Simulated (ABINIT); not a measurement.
# NbRu: single point with RPBE

Crystal: NbRu.

```
CELL_PARAMETERS angstrom
3.00000 0.00000 0.00000
0.00000 3.00000 0.00000
0.00000 0.00000 3.38000
ATOMIC_POSITIONS crystal
Ru 0.50000 0.50000 0.50000
Nb 0.00000 0.00000 0.00000
```

```
Program             : ABINIT 10.8.3 (patched build)
Task                : single point
Functional          : RPBE
Potentials or basis : JTH PAW PBE v2.0
Cutoff              : 517 eV
k mesh              : 9 × 9 × 8
Occupations         : fermi-dirac, width 0.05 eV
Spin                : no spin polarisation
```

```json
{"Pressure": "16.2 GPa", "Band gap on the k mesh": "none (metal or under the smearing width)", "Valence electrons inside the program's atomic spheres": "Ru 13.82; Nb 10.17"}
```

Stress tensor (GPa, compression positive):
```
16.90  0.00  0.00
 0.00 16.90  0.00
 0.00  0.00 14.72
```

Levels at points of the mesh, in eV from the Fermi level:
| k point | band 13 | band 14 | band 15 | band 16 | band 17 | band 18 |
| --- | --- | --- | --- | --- | --- | --- |
| (0.00, 0.00, 0.00) | -2.39 | -1.36 | 0.24 | 1.71 | 3.81 | 4.00 |
| (0.00, 0.00, 0.50) | -1.67 | -1.67 | -0.68 | 0.19 | 0.62 | 0.62 |

Wall time 41 s on 1 thread of Arm Neoverse V1, with other jobs on the host, peak memory 0.12 GiB.

Caveat: the PAW data sets were made with another functional, which shifts forces and pressure a little.
